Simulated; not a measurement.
Runs of the program on TaNi3. It takes space group I4/mmm (No. 139, tetragonal). Conventional cell: a = 3.627 Å, b = 3.627 Å, c = 7.455 Å, α = 90.00°, β = 90.00°, γ = 90.00°. Ta (site symmetry 4/mmm) has 12 Ni at 2.56 to 2.60 Å as nearest neighbours. Ni (site symmetry 4/mmm) has 4 Ta at 2.56 Å and 8 Ni at 2.60 Å as nearest neighbours. Ni (site symmetry -4m2) is surrounded by 8 Ni at 2.56 to 2.60 Å and 4 Ta at 2.60 Å.

```csv
task,level,potentials or basis,cutoff (eV),basis error allowed,pressure (GPa),moment (μB),V0 of scaled cells (Å³/atom),B0 (GPa)
band structure,PBEsol,"all-electron LAPW, inner shells corrected to Dirac's equation",293,0.002 eV/atom,-6.7,0.00,-,-
band structure,r2SCAN,"all-electron LAPW, scalar-relativistic",293,0.002 eV/atom,-4.8,0.00,-,-
band structure,PBEsol,all-electron PAW datasets made for the crystal,420,-,-6.7,0.00,-,-
band structure,PBEsol,"all-electron LAPW, scalar-relativistic",293,0.002 eV/atom,-6.7,0.00,-,-
single point,PBEsol,"all-electron LAPW, scalar-relativistic",317,0.001 eV/atom,-6.7,0.00,-,-
equation of state,r2SCAN,"all-electron LAPW, scalar-relativistic",-,0.002 eV/atom,-,-,12.01,242
band structure,LDA,"all-electron LAPW, scalar-relativistic",293,0.002 eV/atom,(a),0.00,-,-
equation of state,PBEsol,"all-electron LAPW, scalar-relativistic",-,0.001 eV/atom,-,-,(b),245
band structure,PBEsol,"all-electron LAPW, non-relativistic",290,0.002 eV/atom,1.1,0.00,-,-
```

Alike in all rows: spin collinear, ferromagnetic start; cell as given; k mesh 10 × 10 × 10; smearing fermi-dirac 0.05 eV.

Problem. Estimate the missing entries.

Solution. (a) -13.6; (b) 11.90.

Caveats: the cell was scaled at fixed shape and fractional positions, which overstates the stiffness of a crystal with free parameters, most of all of layers and chains (some runs); relativity is left out, which matters for the heavier elements (some runs).

Not every run made on this cell is shown here.

Wall-clock times with 4 atoms in the input: PBEsol single point, 84 s; LDA band structure, 87 s; r2SCAN band structure, 2.1 min; PBEsol band structure (4 runs), 87 s to 3.9 min each; PBEsol equation of state, 9.5 min; r2SCAN equation of state, 13 min. They ran on 4 threads of various Arm Neoverse and Intel Xeon processors. The times give a sense of scale, and aren't a controlled comparison. The hosts were shared, and the program was a development build.
